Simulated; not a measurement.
YAlGe from LDA upwards

The starting cell is an entry of the Crystallography Open Database (1990):

```
Y Al Ge
1.0
     2.02520   -5.22000    0.00000
     2.02520    5.22000    0.00000
     0.00000    0.00000    5.76460
Y Al Ge
2 2 2
Cartesian
  2.0252 -1.9846 1.4411
  2.0252 1.9846 4.3234
  0.0000 0.0000 0.0000
  0.0000 0.0000 2.8823
  2.0252 1.1046 1.4411
  2.0252 -1.1046 4.3234
```

Atoms and cell were relaxed at zero pressure with plane-wave PAW DFT (one set of PAW datasets, made under PBE, for all functionals; 420 eV, r2SCAN 500 eV; 7×7×5 Γ-centred mesh, fermi-dirac occupations of width 0.100 eV; no spin polarisation, no spin-orbit coupling, no dispersion correction), keeping the symmetry (Cmcm, No. 63).

Four functionals were used, LDA, PBEsol, PBE and r2SCAN. Their relaxed conventional cells, unnamed:

```tsv
run	a (Å)	b (Å)	c (Å)	volume (Å³/atom)
A	3.991	10.233	5.670	19.30
B	4.035	10.475	5.757	20.27
C	4.071	10.462	5.786	20.53
D	4.028	10.326	5.721	19.83
```

Q: Which run is LDA's and which PBE's?

A: A is LDA, which overbinds and gives the smallest cell, and C is PBE, as a rule the largest. Of the two between, D is PBEsol and B is r2SCAN, an order that varies from crystal to crystal.

Caveats: each relaxation keeps the start's symmetry, so a distorted cell may lie lower; computed cells are at 0 K with fixed nuclei.

Run times: 5 timed runs behind this (inputs of 6 atoms) needed 30 to 86 s of wall time each (median 54 s), on 2 threads of Arm Neoverse V1. Launch command: `dft run input.yaml --threads 2 --pin off --max-ram 5632MiB --backend cpu --events-out ev --progress --plain --runs-dir out`. The hosts were shared with other jobs. The program was a development build.
